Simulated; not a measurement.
**Stress against strain in ZnO**

```yaml
crystal:
  lattice:
    - [3.24940, 0.00000, 0.00000]
    - [-1.62470, 2.81406, 0.00000]
    - [0.00000, 0.00000, 5.20380]
  atoms:
    - { symbol: Zn, position: [0.33333, 0.66667, 0.00000] }
    - { symbol: Zn, position: [0.66667, 0.33333, 0.50000] }
    - { symbol: O, position: [0.33333, 0.66667, 0.38210] }
    - { symbol: O, position: [0.66667, 0.33333, 0.88210] }
```

Atoms are numbered in the order listed.

Conventional cell: a = 3.249 Å, b = 3.249 Å, c = 5.204 Å, α = 90.00°, β = 90.00°, γ = 120.00°. Zn (atom 1) has 4 O at 1.97 to 1.99 Å as nearest neighbours. Around O (atom 3) lie 4 Zn at 1.97 to 1.99 Å.

The geometry is COD entry 9004178, unchecked; take it as a test cell.

All numbers below come from DFT, LDA, all-electron LAPW, scalar-relativistic.

Numerical set-up: a Γ-centred 11×11×6 k mesh, Fermi–Dirac smearing of 0.02 eV, basis error target 0.5 meV/atom, no spin polarisation.

The strain is applied along the Cartesian axes of the cell as listed (the other components stay zero). Fractional coordinates are held (clamped ions).

σ is the change of stress from the unstrained cell, whose pressure is -7.03 GPa (positive in compression); in σ tension is positive, so slopes are stress–strain coefficients at that pressure.

Only quantities that a quadratic follows smoothly over the whole series are listed; rougher ones are left out.

```csv
εxx = εyy,σzz (GPa),σxx (GPa)
-0.0300,-4.10,-12.09
-0.0200,-2.61,-7.56
-0.0100,-1.24,-3.55
0.0000,0.00,0.00
0.0100,1.14,3.13
0.0300,3.14,8.28
```

Problem. Fit the series and read off the stiffness at zero strain.

Solution. Least-squares fits y = p0 + p1 x + p2 x² to the rows give σzz (GPa): p1 = 120, p2 = -540; σxx (GPa): p1 = 338, p2 = -2100. So C13 + C23 = 120 GPa and C11 + C12 = 338 GPa, for these axes.

Problem. One run, at εxx = εyy = 0.0200, is withheld. Predict its row.

Solution. The fits give 2.20, 5.93; the run gave 2.18, 5.87.

Time and hardware: 7 timed runs behind this (inputs of 4 atoms) needed 99 s to 2.2 min of wall time each (median 1.9 min), on one thread of Arm Neoverse V1 or Arm Neoverse V2. Launch command: `dft run input.yaml --threads 1 --pin off --max-ram 6144MiB --backend cpu --events-out ev --progress --plain --runs-dir out`. The hosts were shared, and the program was a development build.
